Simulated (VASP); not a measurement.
# EuO (k07): single point with PBE

**What was measured.**

From a printed reference work, monograph, for a bulk crystal of EuO at 300 K: band gap 1.115 eV (optical).

The system is EuO (k07).

```xyz
2
Lattice="0.0000 2.5308 2.5308 2.5308 0.0000 2.5308 2.5308 2.5308 0.0000" Properties=species:S:1:pos:R:3 pbc="T T T"
Eu    0.0000    0.0000    0.0000
O     2.5308    2.5308    2.5308
```

```
Program             : VASP 6.6.1
Task                : single point
Functional          : PBE
Potentials or basis : VASP PAW PBE potentials, release 64 (Eu, O)
Cutoff              : 600 eV
k mesh              : 20 × 20 × 20
Occupations         : gaussian, width 0.1 eV
Spin                : collinear spin, ferromagnetic start
Starting moments    : [7.28, 0.0] μB
```

| Quantity | Value |
| --- | --- |
| Pressure | -0.2 GPa |
| Net moment | 6.94 μB per cell |
| Site moments | Eu +6.57; O -0.10 μB |
| Valence electrons inside the program's atomic spheres | Eu 14.83; O 4.96 |

Levels at points of the mesh, in eV from the Fermi level:
Spin up:
```tsv
k point	band 13	band 14	band 15	band 16	band 17	band 18
(0.00, 0.00, 0.00)	-0.21	0.07	0.07	0.07	1.60	1.60
(0.50, 0.00, 0.00)	-0.31	-0.29	-0.26	2.31	4.49	4.49
(0.50, 0.50, 0.00)	-0.40	-0.32	-0.05	-0.05	3.63	5.91
```
Spin down:
```tsv
k point	band 5	band 6	band 7	band 8	band 9	band 10	band 11	band 12
(0.00, 0.00, 0.00)	-17.57	-3.93	-3.93	-3.93	0.90	2.71	2.71	2.71
(0.50, 0.00, 0.00)	-16.31	-5.99	-5.07	-5.07	3.13	3.65	4.09	4.09
(0.50, 0.50, 0.00)	-18.05	-3.86	-3.83	-3.83	-0.38	4.13	4.22	4.35
```

Run time: 4.7 min on 1 thread of Intel(R) Xeon(R) 6975P-C (Granite Rapids), with other jobs on the host, peak memory 0.49 GiB.

Against the measured gap of EuO, 1.115 eV (optical; 300 K; a printed reference work, monograph), the calculated 0.00 eV is off by -1.11 eV. So large a miss can be the level of theory's own, or it may mean another phase, state or a wrong row. Spin-orbit coupling on Eu is left out. The value is that of PBE on a finite k mesh, which can miss the band edges, without temperature or zero-point motion. Semilocal functionals fall short of measured gaps as a rule. The run's magnetic order (collinear spin, ferromagnetic start) needn't be the measured crystal's.

Caveat: spin-orbit coupling is left out, which moves the levels of the heavy elements; a cell with one magnetic atom can't hold antiferromagnetic order, which such compounds often take; without U or exact exchange the f levels are misplaced, which can close gaps and shift moments and volumes. The state reached can hang on the start; a lower one may exist.
